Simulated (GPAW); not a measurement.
Crystal: CSO.

```
CELL_PARAMETERS angstrom
2.60072 -3.62786 0.00000
2.60072 3.62786 0.00000
-0.93099 0.00000 4.14162
ATOMIC_POSITIONS crystal
S 0.31168 0.31168 0.99850
O 0.78374 0.78374 0.43643
C 0.58039 0.58039 0.24835
```

The cell comes from a database or a generator and needn't be the stable form of this composition.

Program: GPAW 26.7.0. Alike in all runs: no spin polarisation; cell as given.

Question: Order these runs on this cell by their band gap on the k mesh, lowest first.
A. level HSE06; potentials or basis GPAW PAW data sets (gpaw-data 1.2.1), pw; k mesh 4 × 4 × 4; cutoff (eV) 600; smearing fermi-dirac 0.05 eV; maxiter 60; ranks 8; symmetry point_group=False
B. level LDA; potentials or basis the program's PAW data sets (release 1.2.1) made for this functional, pw; k mesh 5 × 5 × 5; cutoff (eV) 600; smearing fermi-dirac 0.001 eV; maxiter 150; response ecut 80 eV; response k mesh 9 × 9 × 9
C. level r2SCAN; potentials or basis GPAW PAW data sets (gpaw-data 1.2.1), pw; k mesh 4 × 4 × 4; cutoff (eV) 800; smearing fermi-dirac 0.05 eV; maxiter 150

Answer: B (4.83 eV), C (5.37 eV), A (6.24 eV).

Caveats: exact exchange converges slowly with the k mesh, and this mesh is small (some runs); the long-wavelength limit can be off by a per cent or two (some runs); an odd mesh through Γ misses points on the zone boundary, where band edges often lie (some runs).

Not every run made on this cell is shown here.

Cost: 3 timed runs behind this (inputs of 3 atoms) took 2.5 to 32 min of wall time each, on 1 to 8 threads or MPI ranks of Arm Neoverse V1 or Intel Xeon 6975P-C (Granite Rapids). Of these: r2SCAN band structure, 2.5 min on one thread; HSE06 single point, 32 min on 8 MPI ranks. This isn't a like-for-like benchmark. The hosts were shared, so the times are rough.
